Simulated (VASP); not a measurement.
Write the native input for VASP 6.6.1 that does the following.

- Task: single point
- Functional: PBE
- Potentials or basis: VASP PAW PBE potentials, release 64 (Sb, As)
- Cutoff: 520 eV
- k mesh: 8 × 8 × 8
- Occupations: fermi-dirac, width 0.05 eV
- Spin: no spin polarisation
- Further INCAR settings: ALGO = Normal; EDIFF = 1e-07; NBANDS = 12

The structure of SbAs (Stibarsen) lies in POSCAR:

```
SbAs
1.0
    2.0127500000      1.1620617543      3.6123333333
   -2.0127500000      1.1620617543      3.6123333333
    0.0000000000     -2.3241235086      3.6123333333
Sb As
1 1
Direct
    0.4895710000      0.4983160000      0.5045700000
   -0.0085020000      0.0094090000      0.0043300000
```

The cell isn't the ideal one: atoms moved at random, drawn with an rms of 0.05 Å.

These files were run (other wordings do the same):

INCAR

```
SYSTEM = SbAs
PREC = Accurate
ENCUT = 520
EDIFF = 1E-7
ISMEAR = -1
SIGMA = 0.05
LREAL = .FALSE.
LASPH = .TRUE.
NELM = 60
ALGO = Normal
ISIF = 2
LWAVE = .FALSE.
LCHARG = .TRUE.
GGA = PE
LELF = .TRUE.
LVHAR = .TRUE.
NBANDS = 12
```

KPOINTS

```
Automatic mesh
0
G
  8 8 8
  0 0 0
```

Potentials or basis: VASP PAW PBE potentials, release 64 (Sb, As).

Command:

```bash
$ cat potpaw_PBE.64/Sb/POTCAR potpaw_PBE.64/As/POTCAR > POTCAR
$ mpirun -np 1 vasp_std > vasp.out
```

It gave:

```
Pressure               : -1.1 GPa
Largest force          : 0.268 eV/Å
Band gap on the k mesh : none (metal or under the smearing width)
```

It took 62 s on 1 thread of Intel(R) Xeon(R) 6975P-C (Granite Rapids), on a shared host, peak memory 0.31 GiB.
